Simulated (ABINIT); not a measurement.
# NbB2 (P6/mmm) in ABINIT: reference runs

Aim: a first look at NbB2 with PBEsol, on the cell as given.

Program: ABINIT 10.8.3 (patched build). These are calculated values, not measurements. Logs are shortened: lines on timing, memory, paths and dates and some standing lists are left out, and cuts for length are marked. The log counts tension as positive stress, the text compression.

**1. The crystal as given**

The structure is hexagonal, space group P6/mmm (No. 191). Conventional cell: a = 3.086 Å, b = 3.086 Å, c = 3.306 Å, α = 90.00°, β = 90.00°, γ = 120.00°. Around Nb (site symmetry 6/mmm) lie 12 B at 2.43 Å. B (site symmetry -6m2) is surrounded by 3 B at 1.78 Å.

**2. Single point, PBEsol**

File run.abi:

```
# Pseudopotentials
pp_dirpath "./"
pseudos "Nb.upf, B.upf"

# Structure
acell 3*1.0 Angstrom
rprim
     3.0860000000     0.0000000000     0.0000000000
    -1.5430000000     2.6725543961     0.0000000000
     0.0000000000     0.0000000000     3.3060000000
ntypat 2
znucl 41 5
natom 3
typat 1 2 2
xred
     0.0000000000     0.0000000000     0.0000000000
     0.6666666667     0.3333333333     0.5000000000
     0.3333333333     0.6666666667     0.5000000000

# Plane-wave basis
ecut 41.0

# k points
kptopt 1
ngkpt 10 10 8
nshiftk 1
shiftk 0.0 0.0 0.0

# Exchange and correlation
ixc -116133

# Bands and occupations
nband 14
occopt 3
tsmear 0.05 eV

# SCF cycle
nstep 100
tolvrs 1.0e-10

# Output
iomode 3
prtwf 0
prtden 0
prteig 0
prtebands 0
enunit 1
```

Potentials or basis: PseudoDojo NC SR PBEsol v0.4.1 standard.

Run with:

```
abinit run.abi > log 2>&1
```

run.abo:

```text
.Version 10.8.3 of ABINIT
 Symmetries : space group P6/m m m (#191); Bravais hP (primitive hexag.)
================================================================================
 Values of the parameters that define the memory need of the present run
     intxc =       0    ionmov =       0      iscf =       7    lmnmax =       6
     lnmax =       6     mgfft =      40  mpssoang =       3    mqgrid =    3001
     natom =       3  nloc_mem =       1    nspden =       1   nspinor =       1
    nsppol =       1      nsym =      24    n1xccc =    2501    ntypat =       2
    occopt =       3   xclevel =       2
       mpw =        2340          nfft =       51840          nkpt =          70
================================================================================
================================================================================

--------------------------------------------------------------------------------
------------- Echo of variables that govern the present computation ------------
--------------------------------------------------------------------------------
 -outvars: echo values of preprocessed input variables --------
            acell      1.8897261259E+00  1.8897261259E+00  1.8897261259E+00 Bohr
              amu      9.29063800E+01  1.08110000E+01
             ecut      4.10000000E+01 Hartree
           enunit           1
                       outvar_i_n : Printing only first  50 k-points.
              ixc     -116133
                       outvar_i_n : Printing only first  50 k-points.
         kptrlatt       10    0    0      0   10    0      0    0    8
          kptrlen      4.99794766E+01
            natom           3
            nband          14
            ngfft          36      36      40
             nkpt          70
            nstep         100
             nsym          24
           ntypat           2
                       prtocc : prtvol=0, do not print more k-points.
           occopt           3
           prtden           0
        prtebands           0
           prteig           0
            prtwf           0
            rprim      3.0860000000E+00  0.0000000000E+00  0.0000000000E+00
                      -1.5430000000E+00  2.6725543961E+00  0.0000000000E+00
                       0.0000000000E+00  0.0000000000E+00  3.3060000000E+00
          spgroup         191
           tolvrs      1.00000000E-10
           tsmear      1.83746611E-03 Hartree
            typat      1  2  2
                       outvars : Printing only first  50 k-points.
           xangst      0.0000000000E+00  0.0000000000E+00  0.0000000000E+00
                       1.5430000000E+00  8.9085146537E-01  1.6530000000E+00
                       2.0242691345E-16  1.7817029307E+00  1.6530000000E+00
            xcart      0.0000000000E+00  0.0000000000E+00  0.0000000000E+00
                       2.9158474123E+00  1.6834652884E+00  3.1237172861E+00
                       3.8253142694E-16  3.3669305768E+00  3.1237172861E+00
             xred      0.0000000000E+00  0.0000000000E+00  0.0000000000E+00
                       6.6666666667E-01  3.3333333333E-01  5.0000000000E-01
                       3.3333333333E-01  6.6666666667E-01  5.0000000000E-01
[... 108 lines left out ...]
       0.000000000000      0.000000000000      0.000000000000
       0.666666666667      0.333333333333      0.500000000000
       0.333333333333      0.666666666667      0.500000000000
 rms dE/dt=  7.9333E-30; max dE/dt=  1.6829E-29; dE/dt below (all hartree)
    1       0.000000000000      0.000000000000      0.000000000000
    2       0.000000000000      0.000000000000      0.000000000000
    3      -0.000000000000      0.000000000000      0.000000000000

 cartesian coordinates (angstrom) at end:
    1      0.00000000000000     0.00000000000000     0.00000000000000
    2      1.54300000000000     0.89085146536667     1.65300000000000
    3      0.00000000000000     1.78170293073333     1.65300000000000

 cartesian forces (hartree/bohr) at end:
    1     -0.00000000000000    -0.00000000000000    -0.00000000000000
    2     -0.00000000000000    -0.00000000000000    -0.00000000000000
    3      0.00000000000000     0.00000000000000    -0.00000000000000
 frms,max,avg= 1.5708238E-30 2.8857876E-30   0.000E+00  0.000E+00  0.000E+00 h/b

 cartesian forces (eV/Angstrom) at end:
    1     -0.00000000000000    -0.00000000000000    -0.00000000000000
    2     -0.00000000000000    -0.00000000000000    -0.00000000000000
    3      0.00000000000000     0.00000000000000    -0.00000000000000
 frms,max,avg= 8.0775008E-29 1.4839317E-28   0.000E+00  0.000E+00  0.000E+00 e/A
 length scales=  1.889726125908  1.889726125908  1.889726125908 bohr
              =  1.000000000000  1.000000000000  1.000000000000 angstroms
 Fermi (or HOMO) energy (eV) =  15.49700   Average Vxc (eV)= -13.52866
 Eigenvalues (   eV  ) for nkpt=  70  k points:
 kpt#   1, nband= 14, wtk=  0.00125, kpt=  0.0000  0.0000  0.0000 (reduced coord)
 -40.11478  -16.35080  -15.86998  -15.86998    1.16468   11.15374   11.17704   11.17704
  12.35542   16.80197   16.80197   18.70820   18.70820   19.88482
 prteigrs : prtvol=0 or 1, do not print more k-points.

--- !EnergyTerms
iteration_state     : {dtset: 1, }
comment             : Components of total free energy in Hartree
kinetic             :  2.23923465922962E+01
hartree             :  7.80538237221382E+00
xc                  : -1.55553536694500E+01
Ewald energy        : -5.73071140235589E+01
psp_core            :  2.27901084757012E+00
local_psp           : -3.56904107876667E+01
non_local_psp       :  7.86454486673263E+00
internal            : -6.82115938018629E+01
'-kT*entropy'       : -3.67056700603536E-04
total_energy        : -6.82119608585635E+01
total_energy_eV     : -1.85614201351811E+03
band_energy         : -2.75147467196404E+00
...

 Cartesian components of stress tensor (hartree/bohr^3)
  sigma(1 1)= -5.99274641E-05  sigma(3 2)=  0.00000000E+00
  sigma(2 2)= -5.99274643E-05  sigma(3 1)=  0.00000000E+00
  sigma(3 3)=  2.08945784E-05  sigma(2 1)=  0.00000000E+00

-Cartesian components of stress tensor (GPa)         [Pressure=  9.7050E-01 GPa]
- sigma(1 1)= -1.76312687E+00  sigma(3 2)=  0.00000000E+00
- sigma(2 2)= -1.76312687E+00  sigma(3 1)=  0.00000000E+00
- sigma(3 3)=  6.14739722E-01  sigma(2 1)=  0.00000000E+00

== END DATASET(S) ==============================================================
================================================================================

 -outvars: echo values of variables after computation  --------
            acell      1.8897261259E+00  1.8897261259E+00  1.8897261259E+00 Bohr
           etotal     -6.8211960859E+01
            fcart     -0.0000000000E+00 -0.0000000000E+00 -0.0000000000E+00
                      -2.8857876057E-30 -1.6661102509E-30 -0.0000000000E+00
                       2.8857876057E-30  1.6661102509E-30 -0.0000000000E+00
            rprim      3.0860000000E+00  0.0000000000E+00  0.0000000000E+00
                      -1.5430000000E+00  2.6725543961E+00  0.0000000000E+00
                       0.0000000000E+00  0.0000000000E+00  3.3060000000E+00
           strten     -5.9927464098E-05 -5.9927464293E-05  2.0894578446E-05
                       0.0000000000E+00  0.0000000000E+00  0.0000000000E+00
           xangst      0.0000000000E+00  0.0000000000E+00  0.0000000000E+00
                       1.5430000000E+00  8.9085146537E-01  1.6530000000E+00
                       2.0242691345E-16  1.7817029307E+00  1.6530000000E+00
             xred      0.0000000000E+00  0.0000000000E+00  0.0000000000E+00
                       6.6666666667E-01  3.3333333333E-01  5.0000000000E-01
                       3.3333333333E-01  6.6666666667E-01  5.0000000000E-01
 Calculation completed.
```

Wall time 1.8 min (1 thread of Intel Xeon Platinum 8375C at 2.90GHz (Ice Lake), shared host); peak memory 0.1 GiB.

What came out:

```yaml
Free_energy: -1856.1420 eV
Pressure: 1.0 GPa
Band_gap_on_the_k_mesh: none (metal or under the smearing width)
Valence_electrons_inside_the_program's_atomic_spheres: Nb 9.49; B 2.81
```

Stress tensor (GPa, compression positive):
```
 1.76  0.00  0.00
 0.00  1.76  0.00
 0.00  0.00 -0.61
```
